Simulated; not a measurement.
**Sr3MgTa2O9: ⁸⁷Sr NMR of the central transition**

Cell: a Materials Project structure (computed, not necessarily an observed phase), atoms as given.

```cif
data_Sr3MgTa2O9
_symmetry_space_group_name_H-M 'P-3m1'
_symmetry_Int_Tables_number 164
_cell_length_a 5.7203
_cell_length_b 5.7203
_cell_length_c 7.0327
_cell_angle_alpha 90.000
_cell_angle_beta 90.000
_cell_angle_gamma 120.000
loop_
_atom_site_label
_atom_site_type_symbol
_atom_site_symmetry_multiplicity
_atom_site_Wyckoff_symbol
_atom_site_fract_x
_atom_site_fract_y
_atom_site_fract_z
Sr1 Sr 1 a 0.0000 0.0000 0.0000
Sr2 Sr 2 d 0.6667 0.3333 0.3263
Mg Mg 1 b 0.0000 0.0000 0.5000
Ta Ta 2 d 0.6667 0.3333 0.8189
O7 O 3 e 0.5000 0.0000 0.0000
O10 O 6 i 0.8315 0.6630 0.6729
```

One atom of each set is listed.

Computed with an electronic-structure code: DFT, PBE, plane waves and PAW, with spin–orbit coupling, 420 eV cutoff, Γ-centred 5×5×4 k-points, Fermi–Dirac smearing 0.02 eV.

⁸⁷Sr has I = 9/2 and Q = 305.0 mb (Pyykkö 2018); at 11.7 T its Larmor frequency is ν₀ = 21.7 MHz. Only the quadrupole interaction is simulated: positions count from each site's isotropic chemical shift, and shift anisotropy, dipolar and J coupling are left out, though they dominate static lines narrower than about 10 kHz.

Problem. Give C_Q, η, the quadrupolar product P_Q = |C_Q|(1 + η²/3)^½, the second-order isotropic shift and the breadth of the pattern (static powder) for each Sr site.

Solution. 

```
site          first shell  C_Q (MHz)     η  P_Q (MHz)  δ_QIS (ppm)  breadth (kHz)
 Sr1  12 O at 2.84–2.86 Å      -8.34  0.00       8.34         -206           23.2
 Sr2  12 O at 2.83–2.93 Å       5.44  0.00       5.44        -87.8           9.90
```

δ_QIS = −(ν_Q²/30ν₀²)[I(I+1) − 3/4](1 + η²/3) × 10⁶ ppm with ν_Q = 3|C_Q|/[2I(2I−1)]; it falls as 1/B₀² in ppm, and the breadth as 1/B₀ in kHz.

An axis of threefold or higher order runs through Sr1 and Sr2, so V_zz lies along it and η is zero.

The largest force is 0.3 eV/Å, so the atoms aren't at the calculated equilibrium and relaxing them would move these values.

The run took 2 min of wall time (2 min of CPU time) and 1.4 GiB at its peak, on 1 thread of Intel Xeon Platinum 8488C (Sapphire Rapids) (x86_64; 16 cores open to the job, memory cap 2.5 GiB, no GPU), a shared host with a load of 0.2 a core.
